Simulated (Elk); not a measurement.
**TmCd: Fourier components of the all-electron density**

```
Tm Cd
1.0
     3.67288    0.00000    0.00000
     0.00000    3.67288    0.00000
     0.00000    0.00000    3.67288
Tm Cd
1 1
Direct
  0.50000 0.50000 0.50000
  0.00000 0.00000 0.00000
```

Atoms are numbered in the order listed.

Conventional cell: a = 3.673 Å, b = 3.673 Å, c = 3.673 Å, α = 90.00°, β = 90.00°, γ = 90.00°. Tm (atom 1) has 8 Cd at 3.18 Å as nearest neighbours. Cd (atom 2) is surrounded by 8 Tm at 3.18 Å.

Structure from Materials Project entry mp-2502 (possibly hypothetical), not relaxed further.

Where the f shell is localised, expect the real compound to differ from this run without U.

Runs of this kind can end on a higher state of the open shell or of the magnetic order, so this needn't be the ground state of the method.

No spin–orbit coupling, which matters for the heavy atoms here.

Computed with DFT, PBE, all-electron APW+lo, Dirac cores, scalar-relativistic bands in Elk 11.2.3 with local patches.

Sampling and basis: a Γ-centred 9×9×9 k mesh, Fermi–Dirac smearing of 0.0272 eV, R·Kmax = 8 on the mean sphere radius, lmax = 10, spin-polarised from start moments Tm1 up, ending with a cell moment of 1.31 μB; no run of a second program bears this one out, and levels, gaps and moments can depend on Elk's basis and start.

|F| is in electrons for the cell listed above (2 atoms), for atoms at rest (no thermal factor, no anomalous dispersion); h k l refer to that cell's reciprocal vectors, one member of each set of equal d and |F|.

```json
{"h k l": "1 0 0", "count": "6", "d (Å)": "3.6729", "sin θ/λ (1/Å)": "0.136", "F modulus (e)": "19.68"}
{"h k l": "1 -1 0", "count": "12", "d (Å)": "2.5971", "sin θ/λ (1/Å)": "0.193", "F modulus (e)": "97.74"}
{"h k l": "1 1 1", "count": "8", "d (Å)": "2.1205", "sin θ/λ (1/Å)": "0.236", "F modulus (e)": "18.98"}
{"h k l": "0 0 2", "count": "6", "d (Å)": "1.8364", "sin θ/λ (1/Å)": "0.272", "F modulus (e)": "87.68"}
{"h k l": "1 2 0", "count": "24", "d (Å)": "1.6426", "sin θ/λ (1/Å)": "0.304", "F modulus (e)": "17.92"}
{"h k l": "1 -2 1", "count": "24", "d (Å)": "1.4994", "sin θ/λ (1/Å)": "0.333", "F modulus (e)": "?"}
{"h k l": "0 2 -2", "count": "12", "d (Å)": "1.2986", "sin θ/λ (1/Å)": "0.385", "F modulus (e)": "?"}
{"h k l": "0 3 0", "count": "6", "d (Å)": "1.2243", "sin θ/λ (1/Å)": "0.408", "F modulus (e)": "16.23"}
{"h k l": "1 -2 2", "count": "24", "d (Å)": "1.2243", "sin θ/λ (1/Å)": "0.408", "F modulus (e)": "16.24"}
{"h k l": "3 1 0", "count": "24", "d (Å)": "1.1615", "sin θ/λ (1/Å)": "0.430", "F modulus (e)": "70.42"}
{"h k l": "1 -3 1", "count": "24", "d (Å)": "1.1074", "sin θ/λ (1/Å)": "0.452", "F modulus (e)": "15.53"}
{"h k l": "2 -2 -2", "count": "8", "d (Å)": "1.0603", "sin θ/λ (1/Å)": "0.472", "F modulus (e)": "66.73"}
{"h k l": "3 -2 0", "count": "24", "d (Å)": "1.0187", "sin θ/λ (1/Å)": "0.491", "F modulus (e)": "?"}
{"h k l": "3 -1 -2", "count": "48", "d (Å)": "0.9816", "sin θ/λ (1/Å)": "0.509", "F modulus (e)": "63.66"}
{"h k l": "0 4 0", "count": "6", "d (Å)": "0.9182", "sin θ/λ (1/Å)": "0.545", "F modulus (e)": "61.01"}
{"h k l": "2 -2 -3", "count": "24", "d (Å)": "0.8908", "sin θ/λ (1/Å)": "0.561", "F modulus (e)": "13.68"}
{"h k l": "4 -1 0", "count": "24", "d (Å)": "0.8908", "sin θ/λ (1/Å)": "0.561", "F modulus (e)": "13.69"}
{"h k l": "1 1 4", "count": "24", "d (Å)": "0.8657", "sin θ/λ (1/Å)": "0.578", "F modulus (e)": "58.71"}
{"h k l": "3 0 3", "count": "12", "d (Å)": "0.8657", "sin θ/λ (1/Å)": "0.578", "F modulus (e)": "58.71"}
{"h k l": "1 3 -3", "count": "24", "d (Å)": "0.8426", "sin θ/λ (1/Å)": "0.593", "F modulus (e)": "13.15"}
```

(1) Fill in the row 3 -2 0.

(2) Fill in the row 1 -2 1.

(3) Fill in the row 0 2 -2.

(4) What is F(000)?

Answers

(1) |F| = 14.89 e.

(2) |F| = 80.49 e.

(3) |F| = 74.91 e.

(4) The number of electrons in the cell, 117.

Time and hardware: the Elk run behind this (2 atoms in its input) needed 8.8 min (wall time) on one thread (processor not recorded). The command was `OMP_NUM_THREADS=1 elk`.
